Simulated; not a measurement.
# LaPt2Si2 (P4/nmm): the equilibrium volume

Aim: the volume at which the pressure of LaPt2Si2 (P4/nmm) vanishes.

Program: an electronic-structure code. Level of theory: DFT PBEsol, scalar-relativistic, plane waves, PAW. These are calculated values, not measurements.

3 further runs of the same task are left out: 3 set aside as unsound or not needed. Runs told in other sessions of the task aren't counted.

## 1. The system as given

Symmetry: P4/nmm, No. 129, tetragonal system. Conventional cell: a = 4.214 Å, b = 4.214 Å, c = 9.905 Å, α = 90.00°, β = 90.00°, γ = 90.00°. La (site symmetry 4mm) is surrounded by 8 Si at 3.21 Å and 9 Pt at 3.21 to 3.65 Å. Si (site symmetry -4m2) is surrounded by 4 Pt at 2.44 Å and 4 La at 3.21 Å. Si (site symmetry 4mm) has 5 Pt at 2.40 to 2.49 Å and 4 La at 3.21 Å in its first shell of neighbours. Around Pt (site symmetry -4m2) lie 4 Si at 2.49 Å. Around Pt (site symmetry 4mm) lie 5 Si at 2.40 to 2.44 Å.

Coordinates:

```
La Si Pt
1.0
     4.21423    0.00000    0.00000
     0.00000    4.21423    0.00000
     0.00000    0.00000    9.90493
La Si Pt
2 4 4
Direct
  0.00000 0.50000 0.74496
  0.50000 0.00000 0.25504
  0.00000 0.00000 0.50000
  0.50000 0.50000 0.50000
  0.00000 0.50000 0.13395
  0.50000 0.00000 0.86605
  0.00000 0.00000 0.00000
  0.50000 0.50000 0.00000
  0.00000 0.50000 0.37666
  0.50000 0.00000 0.62334
```

## 2. At the starting volume (PBEsol, 4×4×2 mesh)

input.yaml reads:

```yaml
crystal:
  lattice:
    - [4.2142286684, 0.0, 0.0]
    - [0.0, 4.2142286684, 0.0]
    - [0.0, 0.0, 9.9049259983]
  atoms:
    - { symbol: La, position: [0.0, 0.5, 0.7449588416] }
    - { symbol: La, position: [0.5, 0.0, 0.2550411584] }
    - { symbol: Si, position: [0.0, 0.0, 0.5] }
    - { symbol: Si, position: [0.5, 0.5, 0.5] }
    - { symbol: Si, position: [0.0, 0.5, 0.1339512248] }
    - { symbol: Si, position: [0.5, 0.0, 0.8660487752] }
    - { symbol: Pt, position: [0.0, 0.0, 0.0] }
    - { symbol: Pt, position: [0.5, 0.5, 0.0] }
    - { symbol: Pt, position: [0.0, 0.5, 0.3766565644] }
    - { symbol: Pt, position: [0.5, 0.0, 0.6233434356] }
basis:
  ecutwfc: 420
kpoints:
  mp_grid: { grid: [4, 4, 2] }
hamiltonian:
  xc: pbesol
scf:
  occupations: { method: gaussian, width: 0.1 }
output:
  forces: true
  stress: true
  eigenvalues: true
```

Started as:

```bash
> dft run input.yaml --threads 8 --pin off --max-ram 14336MiB --backend cpu --events-out ev --progress --plain --runs-dir out
```

Output (excerpt; [...] marks lines left out):

```text
Warning: RAYON_NUM_THREADS=8 ignored (pool sized by the plan → 8); use --threads N
[...]
Pseudopotentials: kind: paw
Pseudopotential: La, paw, valence charge 11, recommended cutoff 420 eV (normal), La.paw
Pseudopotential: Si, paw, valence charge 4, recommended cutoff 420 eV (normal), Si.paw
Pseudopotential: Pt, paw, valence charge 18, recommended cutoff 420 eV (normal), Pt.paw
Functional definition: PBEsol
[...]
Crystal: 10 atoms, lattice volume = 175.909 Å³
Basis set: ecut = 420 eV, 3389 PW (Γ), exchange–correlation on 60×60×144 points (8 copies of the dense FFT grid, shifted against one another)
Bands: 66, of which v1, the nominal top of the filled ones, is band 55 counted from 1 (54 counted from 0)
Symmetry: 16 space group operations
Space group: P4/nmm (ITA 129), of the structure as read, at distance tolerance 5.6e-5 Å
k-points: 12 of 32
[...]
SCF iter   1: F=—  HF=-64355.502079 eV  |F-HF|=—  |Δ(HF+E_count)|=         —  Δρ=5.74e-3  dr2=1.64e-1  ethr=1.77e-3  ⟨swp⟩=6.1  Hψ=3084  notcnv=0
[...]
SCF iter   8: F=-64355.476689 eV  HF=-64355.476689 eV  |F-HF|=1.24e-8  |Δ(HF+E_count)|=   5.89e-8  Δρ=3.34e-6  dr2=2.40e-8  ethr=9.09e-11  ⟨swp⟩=12.2  Hψ=3910  notcnv=0
[...]
SCF converged after 8 iterations
Free energy (F): -64355.476689 eV
[...]
E sigma→0 (E₀):  -64355.466375 eV
Entropy (-TS):   -0.020627 eV (-2.063 meV/atom)
Fermi energy:    16.008880 eV
[...]
--- Forces (eV/Å), atoms counted from 1 ---
  atom   1  La     0.00000000     0.00000000    -0.13555404
  atom   2  La     0.00000000     0.00000000     0.13555404
  atom   3  Si     0.00000000     0.00000000    -0.00000000
  atom   4  Si     0.00000000     0.00000000     0.00000000
  atom   5  Si     0.00000000     0.00000000    -0.16928001
  atom   6  Si     0.00000000     0.00000000     0.16928001
  atom   7  Pt     0.00000000     0.00000000     0.00000000
  atom   8  Pt     0.00000000     0.00000000    -0.00000000
[...]
--- Stress (GPa, compression-positive) ---
        2.423645       0.000000       0.000000
        0.000000       2.423645       0.000000
        0.000000       0.000000       1.976995
  P = ⅓ Tr σ = 2.2748 GPa (22.748 kbar)
--- Band table (eV; the first three rows and the last of 12) ---
[...]
```

Run time: 0.75 s. Hardware: 8 threads of AMD EPYC 9R45 (Zen 5), shared host; peak memory 0.92 GiB.

This gives: volume 17.591 Å³/atom, pressure 2.27 GPa, no gap.

(Part 1 of 2 ends here.)
